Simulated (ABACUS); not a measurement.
This ABACUS 3.10.1 run on LaCoO3 needs a look.

The input INPUT:

```
INPUT_PARAMETERS
suffix              LaCoO3
calculation         scf
basis_type          lcao
pseudo_dir          ./
orbital_dir         ./
symmetry            1
dft_functional      pbe
ecutwfc             111
pseudo_rcut         7
nspin               2
nbands              58
ks_solver           genelpa
smearing_method     fd
smearing_sigma      0.00367493
scf_thr             1e-07
scf_nmax            80
mixing_type         broyden
mixing_beta         0.4
cal_force           1
cal_stress          1
out_mul             1
ecutrho             222
```

Contents of STRU:

```
ATOMIC_SPECIES
La 138.9055 La.upf
Co 58.9332 Co.upf
O 15.9990 O.upf

NUMERICAL_ORBITAL
La_confined-atom_8au_3s2p2d1f.orb
Co_confined-atom_7au_3s2p2d1f.orb
O_confined-atom_6au_2s2p1d.orb

LATTICE_CONSTANT
1.8897261246

LATTICE_VECTORS
2.7106652673 1.6560794280 4.2025321386
-2.7106652673 1.6560794280 4.2025321386
0.0000000000 -2.9422062449 4.0687722708

ATOMIC_POSITIONS
Direct

La
0.0
2
0.7500000000 0.7500000000 0.7500000000 1 1 1 mag 0
0.2500000000 0.2500000000 0.2500000000 1 1 1 mag 0

Co
0.0
2
0.5000000000 0.5000000000 0.5000000000 1 1 1 mag 2
0.0000000000 0.0000000000 0.0000000000 1 1 1 mag 2

O
0.0
6
0.6978500000 0.2500000000 0.8021500000 1 1 1 mag 0
0.2500000000 0.8021500000 0.6978500000 1 1 1 mag 0
0.8021500000 0.6978500000 0.2500000000 1 1 1 mag 0
0.3021500000 0.7500000000 0.1978500000 1 1 1 mag 0
0.7500000000 0.1978500000 0.3021500000 1 1 1 mag 0
0.1978500000 0.3021500000 0.7500000000 1 1 1 mag 0
```

The input KPT:

```
K_POINTS
0
Gamma
4 4 4 0 0 0
```

Potentials or basis: PseudoDojo NC SR 0.4.1 PBE standard, DZP LCAO (the cutoffs set its grid).

Run with:

```bash
$ OMP_NUM_THREADS=4 abacus > log
```

running log:

```text
ABACUS v3.10.1

               Atomic-orbital Based Ab-initio Computation at UStc

 !!!!!!!!!!!!!!!!!!!!!!!!!!!!!!!!!!!!!!!!!!!!!!!!!!!!!!!!!
                         NOTICE
 !!!!!!!!!!!!!!!!!!!!!!!!!!!!!!!!!!!!!!!!!!!!!!!!!!!!!!!!!

 ecutrho/ecutwfc must >= 4
 CHECK IN FILE : OUT.LaCoO3/warning.log

 !!!!!!!!!!!!!!!!!!!!!!!!!!!!!!!!!!!!!!!!!!!!!!!!!!!!!!!!!
                         NOTICE
 !!!!!!!!!!!!!!!!!!!!!!!!!!!!!!!!!!!!!!!!!!!!!!!!!!!!!!!!!
```

Diagnose the run.

The input was rejected before any iteration. The input holds a flaw that was put in on purpose: density cutoff under four times the wave cutoff (ecutrho = 222).

Cost: the PBE single point behind this (10 atoms in its input) lasted 0.29 s of wall time on 4 threads of Intel Xeon Platinum 8488C (Sapphire Rapids). The host was shared with other jobs, which can slow a run.
